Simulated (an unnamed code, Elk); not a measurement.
BeSe: the valence top measured from core levels

```yaml
crystal:
  lattice:
    - [0.00000, 2.53500, 2.53500]
    - [2.53500, 0.00000, 2.53500]
    - [2.53500, 2.53500, 0.00000]
  atoms:
    - { symbol: Be, position: [0.00000, 0.00000, 0.00000] }
    - { symbol: Se, position: [0.75000, 0.75000, 0.75000] }
```

Atom numbers follow the list: Be1, Se2.

The geometry is COD entry 9008837, unchecked; take it as a test cell. It differs from other determinations.

Level of theory: Elk 11.2.3 with local patches, DFT, PBE, all-electron APW+lo, Dirac cores, scalar-relativistic bands.

Settings: a Γ-centred 8×8×8 k mesh, Fermi–Dirac smearing of 0.0136 eV, R·Kmax = 8 on the mean sphere radius, lmax = 10, no spin polarisation; the unnamed code's LAPW agrees with Elk's plain run of this crystal within 0.15 eV in the gap (where the two part, Elk's levels and gaps are left out).

The cell is scaled evenly. Fractional coordinates are held (clamped ions).

Sphere radii are held at Be 1.63, Se 2.17 bohr; cores are solved by the Dirac equation on point nuclei.

Only quantities that a quadratic follows smoothly over the whole series are listed; rougher ones are left out.

| ln(V/Vcell) | Be 1s below the valence top (eV) | Se 3p3/2 below the valence top (eV) |
| --- | --- | --- |
| -0.0619 | 99.522 | 144.768 |
| -0.0613 | 99.523 | 144.767 |
| -0.0408 | 99.566 | 144.728 |
| -0.0305 | 99.589 | 144.710 |
| -0.0202 | 99.612 | 144.691 |
| -0.0101 | 99.636 | 144.674 |
| 0.0000 | 99.660 | 144.657 |
| 0.0198 | 99.709 | 144.624 |
| 0.0296 | 99.733 | 144.609 |
| 0.0392 | 99.758 | 144.594 |
| 0.0583 | 99.809 | 144.566 |

Task: Fit the series: how does the valence top move against each core level?

Result: Least-squares fits y = p0 + p1 x + p2 x² to the rows give Be 1s below the valence top (eV): p1 = 2.4, p2 = 2.7; Se 3p3/2 below the valence top (eV): p1 = -1.67, p2 = 2. Were the core levels fixed on an absolute scale, p1 would be the deformation potential of the valence top; they shift too, and differently on each atom.

Task: One run, at ln(V/Vcell) = 0.0100, is withheld. Predict its row.

Result: The fits give 99.684, 144.640; the run gave 99.684, 144.640.

Wall time of the runs with 2 atoms in the input: unnamed code, 12 s. They ran on one thread of various Arm Neoverse and Intel Xeon processors (where recorded). Each time covers all that its run computed. Some hosts were shared, and the unnamed code was a development build.
